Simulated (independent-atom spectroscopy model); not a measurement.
**Microprobe k-ratios of Ce₃B₂N₄**

Material: Ce₃B₂N₄, density 6.857 g/cm³ (from a cell in the Crystallography Open Database). Simulated microprobe data: single-scattering Monte Carlo (8000 tracks, Dirac elastic cross sections, Joy-Luo stopping), k-ratios against notional pure-element standards, absorption on the way out, no fluorescence or Coster-Kronig feeding. H to Be give no line. Absorption of lines under 1 keV comes from tables that are poor there, so their k-ratios are uncertain by tens of per cent; lines near an edge of the matrix are ill-defined too.

Beam 20 keV at normal incidence, take-off angle 40°.

```
 line  mass share (%)  k-ratio  k / mass fraction  escaping fraction  mean depth (nm)
Ce Lα            84.4    0.792               0.94               0.91              360
 B Kα             4.3   0.0515               1.19               0.15              460
 N Kα            11.3   0.0543               0.48               0.16              450
```

Run: 1.2 s of CPU time on 1 thread of Intel(R) Xeon(R) Processor @ 2.60GHz (shared host), peak memory 0.87 GiB. The time includes the standards where they had not yet been cached.
